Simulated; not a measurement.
Nb2O5:

```
Nb O
1.0
     6.50374   -1.92941    0.00000
     6.50374    1.92941    0.00000
    -0.05884    0.00000    4.01819
Nb O
2 5
Direct
  0.14652 0.14652 0.06806
  0.85348 0.85348 0.93194
  0.31490 0.31490 0.99457
  0.68510 0.68510 0.00543
  0.00000 0.00000 0.00000
  0.14904 0.14904 0.51563
  0.85096 0.85096 0.48437
```

The cell comes from a database or a generator and needn't be the stable form of this composition.

```yaml
Program: an electronic-structure code
Task: relaxation of cell and atoms
Functional: revPBE
Potentials_or_basis: built-in PAW
Cutoff: "420 eV (not typed: the program's choice for these potentials)"
k_mesh: 5 × 5 × 5
Occupations: fermi-dirac, width 0.05 eV
Spin: no spin polarisation
```

At the start: volume 14.41 Å³/atom.

Q: How do energy, volume and symmetry change on relaxing?

A: It ends after 10 steps and the volume is 14.67 Å³/atom (+1.8 %); space group C2/m (No. 12, to 0.05 Å).

Step by step:
```
step  energy change (eV)  largest force (eV/Å)  volume (Å³)
   1              0.0000                0.5743       100.84
   2             -0.0152                0.3499       101.83
   3             -0.0200                0.1978       101.92
   4             -0.0242                0.0445       102.55
   5             -0.0254                0.0452       102.44
   6             -0.0253                0.0037       102.57
   7             -0.0253                0.0019       102.55
   8             -0.0317                0.0018       102.55
   9             -0.0313                0.0079       102.69
  10             -0.0319                0.0079       102.69
```

Final structure:
```yaml
crystal:
  lattice:
    - [6.50659, -1.92881, 0.01267]
    - [6.50659, 1.92881, 0.01267]
    - [-0.05104, 0.00000, 4.09124]
  atoms:
    - { symbol: Nb, position: [0.14601, 0.14601, 0.07167] }
    - { symbol: Nb, position: [0.85399, 0.85399, 0.92833] }
    - { symbol: O, position: [0.31548, 0.31548, 0.99621] }
    - { symbol: O, position: [0.68452, 0.68452, 0.00379] }
    - { symbol: O, position: [0.00000, 0.00000, 0.00000] }
    - { symbol: O, position: [0.14698, 0.14698, 0.50412] }
    - { symbol: O, position: [0.85302, 0.85302, 0.49588] }
```

Caveat: the plane-wave basis is chosen anew once the cell has moved, so the energies of steps on either side of that aren't comparable; the pressure holds a Pulay correction of +0.5 GPa for the finite cutoff; the PAW data sets come from PBE, with cores solved anew for the run's functional, which leaves a small shift of forces and pressure.

Time and hardware: the revPBE cell relaxation behind this (7 atoms in its input) took 21 s of wall time on 4 threads of Arm Neoverse V2, with a peak memory of 0.49 GiB. The command was `dft run input.yaml --threads 4 --pin off --max-ram 11264MiB --backend cpu --events-out ev --progress --plain --runs-dir out`. The host was shared, so the time is rough. The program was a development build.
